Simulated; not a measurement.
LuAu: settings compared

Input:

```yaml
crystal:
  lattice:
    - [3.511503, 0.0, 0.0]
    - [0.0, 3.511503, 0.0]
    - [0.0, 0.0, 3.511503]
  atoms:
    - { symbol: Au, position: [0.0, 0.0, 0.0] }
    - { symbol: Lu, position: [0.5, 0.5, 0.5] }
  symmetry: { tolerance: 0.0003 }
kpoints:
  mp_grid: { grid: [5, 5, 5], shift: [0, 0, 0] }
magnetization:
  spin_polarized: false
scf:
  occupations: { method: fermi_dirac }
hamiltonian:
  pseudopotentials: { kind: paw }
  xc: pbe
basis:
  ecutwfc: 420
output:
  forces: true
  stress: true
  eigenvalues: true
```

The command:

```bash
dft run input.yaml --threads 1 --pin off --max-ram 2560MiB --backend cpu --events-out ev --progress --plain --runs-dir out
```

Origin of the cell: a database entry, scaled a little.

The smearing width isn't typed, so it takes its default of 0.1 eV.

Output of this run (shortened):

```
SCF iter   1: F=—  HF=-27883.528963 eV  Δρ=1.59e-3  dr2=1.16e-3
SCF iter   2: F=—  HF=-27883.527634 eV  Δρ=7.95e-4  dr2=3.28e-4
SCF iter   3: F=—  HF=-27883.527625 eV  Δρ=4.28e-4  dr2=1.17e-4
SCF iter   4: F=—  HF=-27883.527587 eV  Δρ=2.20e-4  dr2=1.68e-5
SCF iter   5: F=—  HF=-27883.527559 eV  Δρ=7.18e-5  dr2=1.31e-6
SCF iter   6: F=-27883.527559 eV  HF=-27883.527559 eV  Δρ=1.66e-5  dr2=9.28e-8
SCF 1 converged in 6 iterations: F = -27883.527559 eV  dr2 = 9.28e-8
SCF converged after 6 iterations
Free energy (F): -27883.527559 eV
Harris-Foulkes:  -27883.527559 eV  (|F-HF|=4.38e-8)
Internal energy: -27883.498924 eV  (E = F + TS)
E sigma→0 (E₀):  -27883.513242 eV
Entropy (-TS):   -0.028635 eV (-14.318 meV/atom)
Fermi energy:    17.691001 eV
--- Per-component energies (eV) ---
  E_band       = -184.201249
  E_kinetic    = 1022.892757
  E_local      = -8145.152931  (includes V_loc(G=0)·N_el)
  E_nonlocal   = 646.968606
  E_hartree    = 3416.788886
  E_xc         = -447.753602
  E_vxc        = -535.568657  (∫ρ·V_xc dr)
  E_paw        = -17079.185848  (= ΣΔE_a)
  E_vpaw       = -6.902304  (= ΣTr[D̂ρ^β])
  E_aug_tail   = 0.001434  (compensation charges beyond the density's cutoff)
  E_ewald      = -7298.058227
  E_smearing   = -0.028635  (= −TS)
  Σ components = -27883.527559   (vs F -27883.527559, Δ=0.00e0)
--- Forces (eV/Å), atoms counted from 1 ---
  atom   1  Au    -0.000000     0.000000    -0.000000
  atom   2  Lu     0.000000    -0.000000     0.000000
  max |Σ_I F_I| component: 0.0 eV/Å
--- Stress (GPa, compression-positive) ---
        1.686415      -0.000000       0.000000
        0.000000       1.686415       0.000000
       -0.000000       0.000000       1.686415
  P = ⅓ Tr σ = 1.6864 GPa (16.864 kbar)
```

The same input was run again with these changes:

1. `basis.xc_grid` default → 4
2. `scf.convergence.dr2_threshold` default → 1.0e-06; `scf.n_extra_bands` default → 2; `scf.eigensolver.kind` default → davidson; `basis.precision` default → f64
3. `scf.mixing.algorithm` default → anderson; `scf.mixing.beta` default → 0.2; `hamiltonian.hubbard` default → { sites: [{ species: Au, l: d, u_eff: 5.0 }], double_counting: fll }
4. `basis.ecutwfc` 420 → "29.4 Ry"

| run | end | SCF iterations | P (GPa) | max force component (eV/Å) | moment (μB) | ΔE(σ→0) (meV/atom) |
| --- | --- | --- | --- | --- | --- | --- |
| base | converged | 6 | 1.69 | 0.000 | – | 0 |
| 1 | converged | 6 | 1.69 | 0.000 | – | 0.00 |
| 2 | converged | 6 | 1.69 | 0.000 | – | 0.00 |
| 3 | converged | 18 | 5.05 | 0.000 | – | – |
| 4 | converged | 7 | 1.69 | 0.000 | – | 0.63 |

Energies are compared only where functional, datasets, charge and starting cell are the same.

Caveats of the base run: no spin-orbit coupling, though heavy elements are present; the k mesh is coarse if the cell is a metal.

Run 2: the SCF threshold is loose for forces.
Run 4: the cutoff lies below the datasets' advice.

The base run took 0.92 s of wall time on 1 CPU thread(s) of a shared host, from the program's own first density.
